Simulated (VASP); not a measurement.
The system is LaSb.

```
La Sb
1.0
     4.58912    0.00000    0.00000
     2.29456    3.97430    0.00000
     2.29456    1.32477    3.74700
La Sb
1 1
Direct
  0.00055 0.00530 0.99231
  0.49685 0.50123 0.49773
```

The cell isn't the ideal one: atoms moved at random, drawn with an rms of 0.02 Å.

```yaml
Program: VASP 6.6.1
Task: relaxation of cell and atoms
Functional: PW91
Potentials_or_basis: VASP PAW PBE potentials, release 64 (La, Sb)
Cutoff: 600 eV
k_mesh: 7 × 7 × 7
Occupations: gaussian, width 0.1 eV
Spin: no spin polarisation
```

At the start: pressure 1.5 GPa; volume 34.17 Å³/atom.

Where does the relaxation end?

Over 5 steps the energy falls by 4.9 meV/atom and the volume is 35.10 Å³/atom (+2.7 %); space group Fm-3m (No. 225, to 0.05 Å).

Step by step:
| step | energy change (eV) | largest force (eV/Å) | pressure (GPa) | volume (Å³) |
| --- | --- | --- | --- | --- |
| 1 | 0.0000 | 0.0964 | 1.50 | 68.34 |
| 2 | -0.0052 | 0.0502 | -0.95 | 71.55 |
| 3 | -0.0090 | 0.0670 | -0.03 | 70.25 |
| 4 | -0.0094 | 0.0467 | -0.02 | 70.24 |
| 5 | -0.0097 | 0.0027 | 0.01 | 70.19 |

Final structure:
```yaml
crystal:
  lattice:
    - [4.63059, 0.00026, -0.00015]
    - [2.31552, 4.01000, -0.00012]
    - [2.31525, 1.33671, 3.78014]
  atoms:
    - { symbol: La, position: [0.99875, 0.00333, 0.99494] }
    - { symbol: Sb, position: [0.49864, 0.50320, 0.49510] }
```

Caveat: the PAW data sets were made with another functional, which shifts forces and pressure a little.

Run time: the PW91 cell relaxation behind this (2 atoms in its input) took 8 min of wall time on one MPI rank of AMD EPYC 9R45 (Zen 5). The host was shared with other jobs.
